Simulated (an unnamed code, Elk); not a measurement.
**Where the states of LuHg lie**

```
CELL_PARAMETERS angstrom
3.60700 0.00000 0.00000
0.00000 3.60700 0.00000
0.00000 0.00000 3.60700
ATOMIC_POSITIONS crystal
Lu 0.50000 0.50000 0.50000
Hg 0.00000 0.00000 0.00000
```

The cell is COD entry 1523433, as deposited and not checked against the literature; nothing was relaxed.

No spin–orbit coupling, which matters for the heavy atoms here.

Level of theory: DFT, PBE, all-electron APW+lo, Dirac cores, scalar-relativistic bands (Elk 11.2.3 with local patches).

Sampling and basis: a Γ-centred 8×8×8 k mesh, Fermi–Dirac smearing of 0.0816 eV, R·Kmax = 8 on the mean sphere radius, lmax = 10, no spin polarisation; the unnamed code's LAPW agrees with Elk's plain run of this crystal in finding no gap (where the two part, Elk's levels and gaps are left out).

States per eV and cell, averaged over 0.6 eV, from -9.0 to 6.4 eV, with energies (bin centres) from the Fermi level; empty bins are left out. The partial columns, the largest 5 alone, are parts inside the muffin-tin spheres by angular momentum, or the part between the spheres (interstitial), summed over atoms of an element.

```csv
E (eV),total,Lu f,Hg d,Lu d,interstitial,Hg s
-8.8,0.03,0.00,0.00,0.00,0.02,0.01
-8.2,2.35,0.01,1.83,0.02,0.32,0.11
-7.6,11.88,0.07,10.44,0.10,0.98,0.16
-7.1,3.58,0.03,3.13,0.02,0.26,0.10
-6.5,0.55,0.06,0.14,0.01,0.15,0.14
-5.9,9.16,8.46,0.12,0.02,0.26,0.24
-5.3,16.27,15.38,0.17,0.04,0.30,0.31
-4.8,0.82,0.10,0.08,0.06,0.23,0.31
-4.2,0.27,0.01,0.01,0.03,0.09,0.10
-3.6,0.21,0.00,0.01,0.02,0.10,0.03
-3.0,0.31,0.00,0.02,0.03,0.15,0.02
-2.4,0.52,0.00,0.03,0.05,0.25,0.03
-1.9,1.30,0.01,0.05,0.21,0.61,0.04
-1.3,1.08,0.01,0.04,0.21,0.49,0.03
-0.7,1.05,0.01,0.04,0.22,0.47,0.02
-0.1,1.49,0.00,0.07,0.49,0.63,0.01
0.5,1.16,0.00,0.06,0.51,0.46,0.02
1.0,2.03,0.01,0.08,0.88,0.74,0.05
1.6,1.91,0.01,0.07,0.82,0.66,0.04
2.2,1.65,0.01,0.05,0.76,0.53,0.03
2.8,1.25,0.01,0.07,0.56,0.39,0.05
3.3,2.15,0.01,0.15,1.27,0.58,0.01
3.9,1.36,0.01,0.07,0.84,0.33,0.03
4.5,1.05,0.01,0.05,0.54,0.27,0.06
5.1,1.81,0.02,0.03,1.07,0.35,0.15
5.7,1.45,0.01,0.03,0.90,0.27,0.08
6.2,1.74,0.02,0.05,0.86,0.40,0.09
```

Question: Which of the resolved shells contributes most within 0.3 eV of the Fermi level?

Answer: Lu d, with 38 % of all states there; Hg p follows with 11 %.

Question: Where is the centre of the filled Lu f states between -15 eV and the top of the filled states?

Answer: -5.54 eV from the Fermi level.

Wall times with 2 atoms in the input: unnamed code, 53 s, on one thread (processor not recorded). The unnamed code was a development build.
